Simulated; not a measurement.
## How far is this NaHg from the hull?

The calculation used DFT PBE, scalar-relativistic, plane waves, PAW. All cells share a 420 eV cutoff and Γ-centred k meshes spaced at most about 0.3 Å⁻¹ (about 0.25 or finer for metals, 2π included). No spin polarisation.

Energies over the elements count from the elements' standard structures at the same level, with no fitted energy shifts. The references include crystalline Hg.

Temperature and zero-point effects are left out. The k mesh leaves some 4 meV/atom of noise in the energy of each metallic cell. Spin–orbit coupling, which can matter for Hg, is left out.

The competitors are the elements and 6 reference phases of this chemical system (from databases or known types: Na3Hg, Na3Hg2, Na8Hg3, NaHg, NaHg2, NaHg3), relaxed at the same level; other known phases may be missing.

The candidate was reached from: BaGe type (Cmcm).

```
Na Hg
1.0
     1.82432   -5.99123    0.00000
     1.82432    5.99123    0.00000
     0.00000    0.00000    5.03208
Na Hg
2 2
Direct
  0.34410 0.65590 0.75000
  0.65590 0.34410 0.25000
  0.07523 0.92477 0.75000
  0.92477 0.07523 0.25000
```

Question: Is it stable, and against what?

Answer: Too close to call. Its formation energy is -0.254 eV/atom. The lowest competing phase at this composition is this:

| phase | space group | source | share of atoms | ΔE_f (eV/atom) |
| --- | --- | --- | --- | --- |
| NaHg | Cmcm (No. 63) | Materials Project | 1.0000 | -0.263 |

The candidate matches no cell in the subsets of the Crystallography Open Database and the Materials Project at hand.
